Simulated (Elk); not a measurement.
The system is CaO.

```
Ca O
1.0
     0.00000    2.40356    2.40356
     2.40356    0.00000    2.40356
     2.40356    2.40356    0.00000
Ca O
1 1
Direct
  0.00000 0.00000 0.00000
  0.50000 0.50000 0.50000
```

The cell is a database's computed one.

Base run:

```yaml
Program: Elk 11.2.3 (patched build)
Functional: BLYP
Potentials_or_basis: APW+lo converged
rgkmax: 10
k_mesh: 8 × 8 × 8
Occupations: fermi-dirac, width 0.05 eV
Spin: no spin polarisation
```

Its results: band gap on the k mesh 3.75 eV, indirect (least direct gap 4.11 eV).

The run is repeated on the same cell with these changes: functional from BLYP to LDA. What comes out?

Band gap on the k mesh 3.48 eV, indirect (least direct gap 3.86 eV).

Of two timed runs behind this (inputs of 2 atoms), the shorter needed 40 s of wall time and the longer 45 s, on 2 threads of Arm Neoverse V1. The hosts were shared, so the times are rough.
